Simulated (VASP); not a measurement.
# ZnO, self-consistent run: which settings are enough?

ZnO, P3m1 (no. 156), 4 atoms in the cell. RSCAN; PAW potentials Zn, O (PBE set). VASP 6.6.1. The cell is changed on purpose: last atom moved by 0.04 Å along z, cell strained by -1.0% along z.

Wanted: energy within 2 meV/atom; forces within 0.01 eV/Å.

What the run is for: forces.

Caution: the series after EDIFF ran at its loose choice, so their scatter is partly unfinished convergence.

POSCAR:
```
ZnO
1.0
    3.2493080000      0.0000000000      0.0000000000
   -1.6246540000      2.8139832727      0.0000000000
    0.0000000000      0.0000000000      5.1536519100
Zn O
2 2
Direct
    0.6666666700      0.3333333300      0.0000000000
    0.3333333300      0.6666666700      0.5000000000
    0.3333333300      0.6666666700      0.8790100000
    0.6666666700      0.3333333300      0.3866938700
```

The series start from Plane-wave cutoff (eV): 520; k-point mesh: 8 × 8 × 5; Precision mode (PREC): Accurate; Electronic threshold (eV): 1e-6; Bands in all (NBANDS): 30; Aspherical gradient terms in the spheres (LASPH): yes; Electronic algorithm: ALGO=Normal; Support grid and gradient cutoff: ADDGRID=False GGA_COMPAT=False; Placing of the Fermi level (EFERMI): EFERMI=MIDGAP. Each series keeps the choices made before it, and each single choice may use up half of a tolerance.

## Plane-wave cutoff (eV)

| Plane-wave cutoff (eV) | Energy less reference (meV/atom) | Forces, largest deviation (eV/Å) | SCF iterations |
|---|---|---|---|
| 320 | -57.5 | 0.035 | 21 |
| 400 | -3.6 | 0.014 | 26 |
| 460 | 4.4 | 0.023 | 23 |
| 520 | 6.1 | 0.023 | 24 |
| 600 | 4.1 | 0.009 | 24 |
| 700 | 1.2 | 0.006 | 25 |
| 840 (reference) | 0.0 | 0.000 | 24 |

Chosen: 840; the next looser run is off by more than half of the tolerance, so convergence isn't shown beyond this value.

## k-point mesh

| k-point mesh | Energy less reference (meV/atom) | Forces, largest deviation (eV/Å) | SCF iterations |
|---|---|---|---|
| 3 × 3 × 2 | 27.0 | 0.021 | 29 |
| 4 × 4 × 3 | 4.8 | 0.004 | 27 |
| 5 × 5 × 3 | 1.4 | 0.001 | 27 |
| 6 × 6 × 4 | 0.4 | 0.000 | 24 |
| 8 × 8 × 5 | 0.1 | 0.000 | 24 |
| 10 × 10 × 6 | 0.0 | 0.000 | 24 |
| 12 × 12 × 7 | 0.0 | 0.000 | 24 |
| 15 × 15 × 9 (reference) | 0.0 | 0.000 | 24 |

Chosen: 6 × 6 × 4, the loosest value from which every tighter one stays within half of the tolerance.

## Precision mode (PREC)

| Precision mode (PREC) | Energy less reference (meV/atom) | Forces, largest deviation (eV/Å) | SCF iterations | Time (s) |
|---|---|---|---|---|
| SingleN | -4.4 | 0.119 | 27 | 46 |
| Normal | 0.5 | 0.022 | 24 | 47 |
| Accurate (reference) | 0.0 | 0.000 | 24 | 115 |

Chosen: Accurate; the one before it in the list is off by more than half of the tolerance.

## Electronic threshold (eV)

| Electronic threshold (eV) | Energy less reference (meV/atom) | Forces, largest deviation (eV/Å) | SCF iterations | Time (s) |
|---|---|---|---|---|
| 0.001 | -0.1 | 0.005 | 15 | 55 |
| 0.0001 | 0.0 | 0.002 | 19 | 65 |
| 1e-5 | 0.0 | 0.000 | 21 | 87 |
| 1e-6 | 0.0 | 0.000 | 24 | 115 |
| 1e-7 (reference) | 0.0 | 0.000 | 27 | 107 |

Chosen: 0.0001.

## Bands in all (NBANDS)

| Bands in all (NBANDS) | Energy less reference (meV/atom) | Forces, largest deviation (eV/Å) | SCF iterations | Time (s) |
|---|---|---|---|---|
| 19 | 0.0 | 0.002 | 19 | 55 |
| 20 | -0.2 | 0.002 | 16 | 46 |
| 22 | 0.0 | 0.002 | 20 | 68 |
| 24 | -0.8 | 0.008 | 20 | 69 |
| 30 | 0.0 | 0.002 | 19 | 65 |
| 42 (reference) | 0.0 | 0.000 | 16 | 76 |

Chosen: 30.

All of these runs have EDIFF = 0.0001, as chosen above, so part of the differences may be unfinished self-consistency or another electronic state.

## Aspherical gradient terms in the spheres (LASPH)

| Aspherical gradient terms in the spheres (LASPH) | Energy less reference (meV/atom) | Forces, largest deviation (eV/Å) | SCF iterations | Time (s) |
|---|---|---|---|---|
| no | 2.7 | 0.009 | 22 | 79 |
| yes (reference) | 0.0 | 0.000 | 19 | 65 |

Chosen: yes; the one before it in the list is off by more than half of the tolerance.

## Electronic algorithm

| Electronic algorithm | Energy less reference (meV/atom) | Forces, largest deviation (eV/Å) | SCF iterations | Time (s) |
|---|---|---|---|---|
| ALGO=Normal | 0.0 | 0.000 | 19 | 65 |
| ALGO=Fast | 0.0 | 0.003 | 16 | 67 |
| ALGO=VeryFast | 0.0 | 0.002 | 23 | 110 |
| ALGO=All ISEARCH=1 | 0.0 | 0.002 | 13 | 75 |
| ALGO=All ISEARCH=0 | 0.0 | 0.002 | 13 | 68 |
| ALGO=Damped TIME=0.4 | 0.0 | 0.003 | 19 | 71 |
| ALGO=Damped TIME=0.1 | 0.1 | 0.004 | 29 | 100 |

Chosen: ALGO=Normal; no other choice that stays within half of the tolerance saves 30 % of the time.

## Support grid and gradient cutoff

| Support grid and gradient cutoff | Energy less reference (meV/atom) | Forces, largest deviation (eV/Å) | SCF iterations | Time (s) |
|---|---|---|---|---|
| ADDGRID=False GGA_COMPAT=False | 0.0 | 0.000 | 19 | 65 |
| ADDGRID=True GGA_COMPAT=False | 0.0 | 0.000 | 19 | 83 |
| ADDGRID=False GGA_COMPAT=True | -0.1 | 0.001 | 19 | 72 |

Chosen: ADDGRID=False GGA_COMPAT=False.

## Placing of the Fermi level (EFERMI)

| Placing of the Fermi level (EFERMI) | Energy less reference (meV/atom) | Forces, largest deviation (eV/Å) | SCF iterations |
|---|---|---|---|
| EFERMI=MIDGAP | 0.0 | 0.000 | 19 |
| EFERMI=LEGACY | 0.0 | 0.000 | 19 |

Chosen: EFERMI=MIDGAP.

## All choices together

| Input | Energy less reference (meV/atom) | Forces, largest deviation (eV/Å) |
|---|---|---|
| the program's defaults (naive) | -0.2 | 0.027 |
| chosen settings | 0.3 | 0.002 |
| reference settings throughout | 0.0 | 0.000 |

The chosen settings stay within the tolerance of the reference run, but the reference itself isn't shown to be converged in: Plane-wave cutoff (eV).

## The input

INCAR:
```
SYSTEM = ZnO
  ADDGRID = .False.
  ALGO = Normal
  EDIFF = 1E-4
  EFERMI = MIDGAP
  ENCUT = 840
  GGA_COMPAT = .False.
  ISIF = 2
  ISMEAR = 0
  KPAR = 4
  LASPH = .True.
  LCHARG = .False.
  LMIXTAU = .True.
  LREAL = .False.
  LWAVE = .False.
  METAGGA = RSCAN
  NBANDS = 30
  NELM = 120
  PREC = Accurate
  SIGMA = 0.03
```

KPOINTS:
```
Automatic mesh
0
Gamma
  6 6 4
  0 0 0
```

Commands:
```
cat potpaw_PBE.64/Zn/POTCAR potpaw_PBE.64/O/POTCAR > POTCAR
mpirun -np 4 vasp_std > vasp.out
```

The chosen input took VASP 6.6.1 65 s on 4 cores (Intel Xeon 6975P-C (Granite Rapids)), a shared host.

## An input that fails: one k point for a small cell

It runs to its end, but against the unchanged starting input it is off by 2634.1 meV/atom in the energy, 2.144 eV/Å in the forces.

k mesh: 8 × 8 × 5 becomes 1 × 1 × 1.

Changes against the starting input:
```
- NELM = 120
- KPAR = 4
+ NELM = 62
```
